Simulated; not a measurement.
# Li2O (Fm-3m): a series of runs

The runs below take Li2O through single point, relaxation of cell and atoms, with PBE.

Everything below comes from runs of the program. Logs are shortened: lines on timing, memory, paths and dates and some standing lists are left out, and cuts for length are marked.

## 1. The structure

It takes space group Fm-3m (No. 225, cubic). Conventional cell: a = 4.654 Å, b = 4.654 Å, c = 4.654 Å, α = 90.00°, β = 90.00°, γ = 90.00°. O (site symmetry m-3m) has 8 Li at 2.02 Å as nearest neighbours. Li (site symmetry -43m) is surrounded by 4 O at 2.02 Å.

The cell comes from a database or a generator and needn't be the stable form of this composition.

## 2. Single point, PBE

Contents of input.yaml:

```yaml
crystal:
  lattice:
    - [0.0, 2.3268543819, 2.3268543819]
    - [2.3268543819, 0.0, 2.3268543819]
    - [2.3268543819, 2.3268543819, 0.0]
  atoms:
    - { symbol: O, position: [0.0, 0.0, 0.0] }
    - { symbol: Li, position: [0.25, 0.25, 0.25] }
    - { symbol: Li, position: [0.75, 0.75, 0.75] }
hamiltonian:
  xc: pbe
  pseudopotentials: { kind: paw }
kpoints:
  mp_grid: { grid: [10, 10, 10] }
scf:
  occupations: { method: gaussian, width: 0.011 }
output:
  forces: true
  stress: true
  eigenvalues: true
  write_density: true
  write_potential: true
  elf: true
  volumetric_format: npy
```

Potentials or basis: built-in PAW.

Run with:

```sh
$ dft run input.yaml --threads 2 --pin off --max-ram 5632MiB --backend cpu --events-out ev --progress --plain --runs-dir out
```

Output:

```text
Warning: RAYON_NUM_THREADS=2 ignored (pool sized by the plan → 2); use --threads N
Engine: dft, x86_64-unknown-linux-gnu
Pseudopotentials: kind: paw
Pseudopotential: O, paw, valence charge 6, recommended cutoff 420 eV (normal), O.paw
Pseudopotential: Li, paw, valence charge 3, recommended cutoff 420 eV (normal), Li.paw
Functional definition: PBE
  parameter kappa = 0.804
  parameter beta = 0.06672455060314922
  exchange = pbe_x(kappa = kappa, mu = beta*pi^2/3)
  correlation = pbe_c(beta = beta)
Crystal: 3 atoms, lattice volume = 25.196 Å³
Basis set: ecut = 420 eV, 531 PW (Γ), exchange–correlation on 48×48×48 points (8 copies of the dense FFT grid, shifted against one another)
Bands: 10, of which v1, the nominal top of the filled ones, is band 6 counted from 1 (5 counted from 0)
Symmetry: 48 space group operations
Space group: Fm-3m (ITA 225), of the structure as read, at distance tolerance 2.9e-5 Å
k-points: 47 of 1000
Non-local potential: O, projectors of the file, l = 0: 2, l = 1: 2, l = 2: 1
Non-local potential: Li, projectors of the file, l = 0: 3, l = 1: 2, l = 2: 1
PAW form: soft (Blöchl's): semilocal exchange-correlation on the pseudo side does not see the compensation charge
PAW one-centre angular grid: O, 110 points (default); XC on 64 Gauss nodes
PAW one-centre angular grid: Li, 110 points (default); XC on 64 Gauss nodes
Initial density: superposition of atomic densities (neutral atoms: chi_scale 0, normalization atom), corrected by the library's trained network
Initial wavefunctions: pseudopotential atomic-orbital guess
Functional: x = pbe(κ = 0.804, μ = 0.2195149727645171), c = pbe(β = 0.06672455060314922)
SCF iter   1: F=—  HF=-979.860752 eV  |F-HF|=—  |Δ(HF+E_count)|=         —  Δρ=4.84e-4  dr2=1.11e-5  ethr=1.77e-3  ⟨swp⟩=5.8  Hψ=2694  notcnv=0
preconditioner: auto → none  [insulator: Δε(μ)=4.945 eV  Ē_g=15.719 eV  σ=0.011 eV  W_gap=1.00  n_scr=8 (ndim 8)  ℏωp=20.9 eV  f_vac=0.000  D(μ)=0.00/eV (n_scr^D=0)  ε∞_Penn≈2.8]
SCF iter   2: F=—  HF=-979.860732 eV  |F-HF|=—  |Δ(HF+E_count)|=   2.00e-5  Δρ=5.71e-4  dr2=6.52e-5  ethr=9.28e-8  ⟨swp⟩=2.3  Hψ=1297  notcnv=0
SCF iter   3: F=—  HF=-979.860740 eV  |F-HF|=—  |Δ(HF+E_count)|=   7.38e-6  Δρ=2.43e-4  dr2=1.18e-5  ethr=9.28e-8  ⟨swp⟩=2.0  Hψ=658  notcnv=0
SCF iter   4: F=—  HF=-979.860747 eV  |F-HF|=—  |Δ(HF+E_count)|=   7.23e-6  Δρ=4.13e-5  dr2=1.78e-7  ethr=9.28e-8  ⟨swp⟩=2.0  Hψ=625  notcnv=0
iter 5 did not close the SCF: its close was put off for the readings that it lacked (scf_convergence_deferred on its scf_iter line)
SCF iter   5: F=-979.860747 eV  HF=-979.860747 eV  |F-HF|=7.36e-9  |Δ(HF+E_count)|=   3.02e-8  Δρ=7.54e-6  dr2=1.02e-8  ethr=1.48e-9  ⟨swp⟩=2.4  Hψ=655  notcnv=0
SCF iter   6: F=-979.860747 eV  HF=-979.860747 eV  |F-HF|=8.45e-10  |Δ(HF+E_count)|=   1.95e-9  Δρ=2.34e-6  dr2=1.09e-9  ethr=8.53e-11  ⟨swp⟩=4.0  Hψ=1884  notcnv=0
SCF 1 converged in 6 iterations: F = -979.860747 eV  dr2 = 1.09e-9
SCF converged after 6 iterations
Free energy (F): -979.860747 eV
Harris-Foulkes:  -979.860747 eV  (|F-HF|=8.45e-10)
Internal energy: -979.860747 eV  (E = F + TS)
E sigma→0 (E₀):  -979.860747 eV
Fermi energy:    5.254710 eV
--- Per-component energies (eV) ---
  E_band       = -175.527189
  E_kinetic    = 222.122805
  E_local      = -573.268175  (includes V_loc(G=0)·N_el)
  E_nonlocal   = -18.155375
  E_hartree    = 189.725208
  E_xc         = -97.415099
  E_vxc        = -124.654880  (∫ρ·V_xc dr)
  E_paw        = -200.157572  (= ΣΔE_a)
  E_vpaw       = -61.023910  (= ΣTr[D̂ρ^β])
  E_aug_tail   = 0.002582  (compensation charges beyond the density's cutoff)
  E_ewald      = -502.715121
  E_smearing   = -0.000000  (= −TS)
  E_closure    = 0.000000  (closes the sum)
  Σ components = -979.860747   (vs F -979.860747, Δ=0.00e0)
--- Forces (eV/Å), atoms counted from 1 ---
  atom   1  O     -0.00000000     0.00000000    -0.00000000
  atom   2  Li    -0.00000000     0.00000000     0.00000000
  atom   3  Li     0.00000000    -0.00000000     0.00000000
  max |Σ_I F_I| component: 3.24e-17 eV/Å
--- Stress (GPa, compression-positive) ---
       -1.369215       0.000000      -0.000000
        0.000000      -1.369215       0.000000
       -0.000000      -0.000000      -1.369215
  P = ⅓ Tr σ = -1.3692 GPa (-13.692 kbar)
--- Band table (eV; the first three rows and the last of 47) ---
  k-point 0: bands = ["-40.2213", "-39.9142", "-12.6258", "2.7806", "2.7806", "2.7806", "7.8861", "14.5971", "14.5971", "14.5971"]
  k-point 1: bands = ["-40.2126", "-39.9206", "-12.6066", "2.4462", "2.7350", "2.7350", "8.1635", "14.6053", "14.7390", "14.7390"]
  k-point 2: bands = ["-40.1878", "-39.9396", "-12.5547", "1.6783", "2.6201", "2.6201", "8.8600", "14.5054", "15.0029", "15.0029"]
  k-point 46: bands = ["-40.0671", "-40.0361", "-12.3488", "1.0495", "1.2831", "1.3567", "9.5700", "13.4199", "16.4679", "16.8069"]
```

Run time: 0.51 s. Hardware: 2 threads of Intel Xeon Platinum 8488C (Sapphire Rapids), shared host; peak memory 0.34 GiB.

Results:

- Free energy: -979.8607 eV
- Pressure: -1.4 GPa
- Band gap on the k mesh: 4.95 eV, indirect (least direct gap 5.11 eV)

Levels at points of the mesh, in eV from the valence-band top:
```
             k point  band 2  band 3  band 4  band 5  band 6  band 7  band 8  band 9  band 10
  (0.00, 0.00, 0.00)  -42.69  -15.41    0.00    0.00    0.00    5.11   11.82   11.82    11.82
 (0.00, 0.00, -0.50)  -42.84  -15.19   -2.71   -0.43   -0.43    9.07    9.59   11.95    11.95
(0.00, -0.50, -0.50)  -42.78  -15.14   -1.58   -1.34   -1.34    4.95   13.34   13.34    14.44
```

Caveat: the pressure holds a Pulay correction of +0.5 GPa for the finite cutoff. A k mesh can miss the band edges.

## 3. Relaxation of cell and atoms, PBE

Edit input.yaml of step 2 so:

```diff
@@ -15,3 +15,3 @@
 scf:
-  occupations: { method: gaussian, width: 0.011 }
+  occupations: { method: fermi_dirac, width: 0.05 }
 output:
@@ -19,6 +19,5 @@
   stress: true
-  eigenvalues: true
-  write_density: true
-  write_potential: true
-  elf: true
-  volumetric_format: npy
+relax:
+  f_tol: 0.01
+  max_steps: 40
+  cell: { stress_tol: 0.05 }
```

Potentials or basis: built-in PAW.

Run with:

```sh
$ dft run input.yaml --threads 2 --pin off --max-ram 5632MiB --backend cpu --events-out ev --progress --plain --runs-dir out
```

It took 2.1 s on 2 threads of Intel Xeon Platinum 8488C (Sapphire Rapids), shared host; peak memory 0.36 GiB.

The run converged. Its results:

```
Free energy                            : -979.8628 eV
Relaxed volume                         : 8.25 Å³/atom
Relaxed cell                           : a = 3.271 Å, b = 3.271 Å, c = 3.271 Å, α = 60.00°, β = 60.00°, γ = 60.00°
Space group after relaxing (to 0.05 Å) : Fm-3m (No. 225)
Energy gained by relaxing              : 0.7 meV/atom
Ionic steps                            : 6
Pressure after relaxing                : 0.0 GPa
Band gap on the k mesh                 : 4.98 eV
```

Step by step:
| step | energy change (eV) | largest force (eV/Å) | volume (Å³) |
| --- | --- | --- | --- |
| 1 | 0.0000 | 0.0000 | 25.20 |
| 2 | -0.0015 | 0.0000 | 25.05 |
| 3 | -0.0031 | 0.0000 | 24.77 |
| 4 | -0.0021 | 0.0000 | 24.77 |
| 5 | -0.0022 | 0.0000 | 24.75 |
| 6 | -0.0021 | 0.0000 | 24.75 |

Final structure:
```
O Li
1.0
     0.00000    2.31311    2.31311
     2.31311    0.00000    2.31311
     2.31311    2.31311    0.00000
O Li
1 2
Direct
  0.00000 0.00000 0.00000
  0.25000 0.25000 0.25000
  0.75000 0.75000 0.75000
```

Caveat: the plane-wave basis is chosen anew once the cell has moved, so the energies of steps on either side of that aren't comparable; the pressure holds a Pulay correction of +0.5 GPa for the finite cutoff.
